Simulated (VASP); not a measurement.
# MgTe (F-43m) in VASP: a series of runs, part 2 of 3

VASP 6.6.1. The steps go on from the part before.

### 4 RPA correlation energy, PBE

Contents of POSCAR:

```
MgTe
1.0
    0.0000000000      3.2319988239      3.2319988239
    3.2319988239      0.0000000000      3.2319988239
    3.2319988239      3.2319988239      0.0000000000
Te Mg
1 1
Direct
    0.2500000000      0.2500000000      0.2500000000
    0.0000000000      0.0000000000      0.0000000000
```

Contents of INCAR.step1:

```
  PREC = Accurate
  ENCUT = 350
  EDIFF = 1E-8
  ISMEAR = 0
  SIGMA = 0.05
  LREAL = False
  LASPH = True
  NELM = 100
  ALGO = Normal
  LWAVE = True
  LCHARG = False
  GGA = PE
```

Contents of INCAR.step2:

```
  PREC = Accurate
  ENCUT = 350
  EDIFF = 1E-8
  ISMEAR = 0
  SIGMA = 0.05
  LREAL = False
  LASPH = True
  NELM = 1
  ALGO = EIGENVAL
  LWAVE = False
  LCHARG = False
  GGA = PE
  LHFCALC = True
  AEXX = 1.0
  ALDAC = 0.0
  AGGAC = 0.0
  ISTART = 1
  PRECFOCK = Fast
```

Contents of INCAR.step3:

```
  PREC = Accurate
  ENCUT = 350
  EDIFF = 1E-8
  ISMEAR = 0
  SIGMA = 0.05
  LREAL = False
  LASPH = True
  NELM = 1
  ALGO = Exact
  LWAVE = True
  LCHARG = False
  GGA = PE
  NBANDS = 1018
  LOPTICS = True
  ISTART = 1
```

Contents of INCAR.step4:

```
  PREC = Accurate
  ENCUT = 350
  EDIFF = 1E-8
  ISMEAR = 0
  SIGMA = 0.05
  LREAL = False
  LASPH = True
  NELM = 100
  ALGO = ACFDT
  LWAVE = False
  LCHARG = False
  GGA = PE
  NBANDS = 1018
  ENCUTGW = 250
  NOMEGA = 8
  ISTART = 1
  PRECFOCK = Fast
```

Contents of KPOINTS:

```
regular mesh
0
Gamma
  3 3 3
```

Potentials or basis: VASP PAW PBE potentials, release 64 (Te_GW, Mg_GW).

Command:

```bash
$ cat potpaw_PBE.64/Te_GW/POTCAR potpaw_PBE.64/Mg_GW/POTCAR > POTCAR
$ cp INCAR.step1 INCAR
$ mpirun -np 1 vasp_std > vasp.out
$ cp INCAR.step2 INCAR
$ mpirun -np 1 vasp_std > vasp.out
$ cp INCAR.step3 INCAR
$ mpirun -np 1 vasp_std > vasp.out
$ cp INCAR.step4 INCAR
$ mpirun -np 1 vasp_std > vasp.out
```

OUTCAR:

```text
PREC = Accurate
   ENCUT = 350
   EDIFF = 1E-8
   ISMEAR = 0
   LREAL = False
   LASPH = True
   NELM = 100
   GGA = PE
   ENCUTGW = 250
   ISTART = 1
   PRECFOCK = Fast

 ion  position               nearest neighbor table
   1  0.250  0.250  0.250-   2 2.80   2 2.80   2 2.80   2 2.80
   2  0.000  0.000  0.000-   1 2.80   1 2.80   1 2.80   1 2.80

  LATTYP: Found a face centered cubic cell.
 ALAT       =     6.4639976478

  Lattice vectors:

 A1 = (   0.0000000000,   3.2319988239,   3.2319988239)
 A2 = (   3.2319988239,   0.0000000000,   3.2319988239)
 A3 = (   3.2319988239,   3.2319988239,   0.0000000000)

Analysis of symmetry for initial positions (statically):
=====================================================================
 Subroutine PRICEL returns:
 Original cell was already a primitive cell.

 Routine SETGRP: Setting up the symmetry group for a
 face centered cubic supercell.

 Subroutine GETGRP returns: Found 24 space group operations
 (whereof 24 operations were pure point group operations)
 out of a pool of 48 trial point group operations.

The static configuration has the point symmetry T_d .

Analysis of symmetry for dynamics (positions and initial velocities):
=====================================================================
 Subroutine PRICEL returns:
 Original cell was already a primitive cell.

 Routine SETGRP: Setting up the symmetry group for a
 face centered cubic supercell.

 Subroutine GETGRP returns: Found 24 space group operations
 (whereof 24 operations were pure point group operations)
 out of a pool of 48 trial point group operations.

The dynamic configuration has the point symmetry T_d .

 Subroutine INISYM returns: Found 24 space group operations
 (whereof 24 operations are pure point group operations),
 and found     1 'primitive' translations

----------------------------------------------------------------------------------------

                                     Primitive cell
[... 56 lines left out ...]
   dimension x,y,z NGXF=    56 NGYF=   56 NGZF=   56
   ions per type =               1   1
   NGX,Y,Z   is equivalent  to a cutoff of  10.18, 10.18, 10.18 a.u.
   NGXF,Y,Z  is equivalent  to a cutoff of  20.37, 20.37, 20.37 a.u.
 SYSTEM =  unknown system
   PREC   = accura    normal or accurate (medium, high low for compatibility)
   ISTART =      1    job   : 0-new  1-cont  2-samecut
   ICHARG =      0    charge: 1-file 2-atom 10-const
   ISPIN  =      1    spin polarized calculation?
   LNONCOLLINEAR =      F non collinear calculations
   LSORBIT =      F    spin-orbit coupling
   LASPH  =      T    aspherical Exc in radial PAW
   ENCUT  =  350.0 eV  25.72 Ry    5.07 a.u.   6.97  6.97  6.97*2*pi/ulx,y,z
   NELM   =    100;   NELMIN=  2; NELMDL=  0     # of ELM steps
   EDIFF  = 0.1E-07   stopping-criterion for ELM
   LREAL  =      F    real-space projection
   EDIFFG = 0.1E-06   stopping-criterion for IOM
   NSW    =      0    number of steps for IOM
   IBRION =     -1    ionic relax: 0-MD 1-quasi-New 2-CG
   NFREE  =      0    steps in history (QN), initial steepest desc. (CG)
   ISIF   =      0    stress and relaxation
   ISYM   =      3    0-nonsym 1-usesym 2-fastsym
   POTIM  = 0.5000    time-step for ionic-motion
   TEBEG  =    0.0;   TEEND  =   0.0 temperature during run
   PSTRESS=    0.0 pullay stress
   NELECT =       8.0000    total number of electrons
   NUPDOWN=      -1.0000    fix difference up-down
   EMIN   =  10.00;   EMAX   =-10.00  energy-range for DOS
   EFERMI =   0.00;   METHOD = LEGACY
   ISMEAR =     0;   SIGMA  =   0.05  broadening in eV -4-tet -1-fermi 0-gaus
   EFERMI_NEDOS =   21; number of points for ismear=-14 and -15
   IALGO  =     38    algorithm
   IMIX   =      4    mixing-type and parameters
     AMIX     =   0.40;   BMIX     =  1.00
     AMIX_MAG =   1.60;   BMIX_MAG =  1.00
  volume/ion in A,a.u.               =      33.76       227.83
  Fermi-wavevector in a.u.,A,eV,Ry     =   0.804063  1.519460  8.796411  0.646518
  Thomas-Fermi vector in A             =   1.912049
   LORBIT       =      0    0 simple, 1 ext, 2 COOP (PROOUT), +10 PAW based schemes
   GGA     = PE    functional components
   LHFCALC =     T    Hartree Fock is set to
   PRECFOCK=fast      Normal, Fast or Accurate (Low or Medium for compatibility)
   ENCUT4O =  -1.0   cutoff for four orbital integrals eV
   NKREDX  =     1    reduce k-point grid by
   NKREDY  =     1    reduce k-point grid by
   NKREDZ  =     1    reduce k-point grid by
   AEXX    =    1.0000 exact exchange contribution
   HFSCREEN=    0.0000 screening length (either q_TF or 0.3 A-1)
   HFSCREENC=   0.0000 screening length for correlation (either q_TF or 0.3 A-1)
   ENCUTFOCK=  -1.0 apply spherical cutoff to Coloumb kernel
   IVDW    =     0    specifies the selected vdW correction
   LEPSILON=     F    determine dielectric tensor
   LRPA    =     F    only Hartree local field effects (RPA)
   LRPAFORCE           =     F    calculate RPA forces
   ENCUTGW             = 250.0    cutoff for response function in eV
   ENCUTGWSOFT         = 200.0    soft cutoff for Coulomb kernel in GW response function in eV
   ENCUTLF             =  -1.0    cutoff for local field effects
   NELMGW              =     1    number of iterations in solving QP/BSE equation
   NELMHF              =     1    number of iterations in the inner HF iteration
   NKREDLFX            =     1    NKREDLFY  =   1   NKREDLFZ  =   1
 non-spin polarized calculation
 Gauss-broadening in eV      SIGMA  =   0.05
  energy-cutoff  :      350.00
  volume of cell :       67.52
 maximum number of plane-waves:      1018
  NGX = 16; NGY = 16; NGZ = 16
   NGX = 13   NGY = 13   NGZ = 13
 maximum number of plane-waves:       612

      cutoff energy     smooth cutoff   RPA   correlation   Hartree contr. to MP2
---------------------------------------------------------------------------------
            250.000           200.000      -10.2335949435      -15.3516335608
            238.095           190.476      -10.2060065091      -15.3223473165
            226.757           181.406      -10.1767516306      -15.2913221886
            215.959           172.768      -10.1450069373      -15.2577086578
            205.676           164.541      -10.1115816727      -15.2223656327
            195.882           156.705      -10.0761865231      -15.1849500155
            186.554           149.243      -10.0379749730      -15.1445812247
            177.670           142.136       -9.9982096989      -15.1025828622
  linear regression
  converged value                          -10.5846540338      -15.7229023681
```

OUTCAR.step2:

```text
PREC = Accurate
   ENCUT = 350
   EDIFF = 1E-8
   ISMEAR = 0
   LREAL = False
[... 247 lines left out ...]
      1.61600      1.61600      1.61600         0.000000      0.000000      0.000000
      0.00000      0.00000      0.00000        -0.000000     -0.000000     -0.000000
 -----------------------------------------------------------------------------------
    total drift:                               -0.000000     -0.000000     -0.000000

  FREE ENERGIE OF THE ION-ELECTRON SYSTEM (eV)
  ---------------------------------------------------
  free  energy   TOTEN  =       -10.7862662040 eV

  energy  without entropy=      -10.7862662040  energy(sigma->0) =      -10.78626620
```

Run time: 9.7 min. Hardware: 1 thread of Intel Xeon Platinum 8375C at 2.90GHz (Ice Lake), shared host; peak memory 0.64 GiB.

Results:

```
Band gap on the k mesh, mean-field level : 2.39 eV, direct
RPA correlation energy                   : -5.292 eV/atom
RPA total energy per cell                : -21.371 eV
RPA correlation energy per cell          : -10.585 eV
```

Levels at points of the mesh, in eV from the valence-band top:
```
           k point  band 1  band 2  band 3  band 4  band 5  band 6  band 7  band 8
(0.00, 0.00, 0.00)  -10.17    0.00    0.00    0.00    2.39    5.42    5.42    5.42
```

Caveat: the k mesh is coarse (spacing up to 0.56 Å⁻¹), so the values aren't converged; spin-orbit coupling is left out, which moves the levels of the heavy elements.

[end of part 2 of 3]
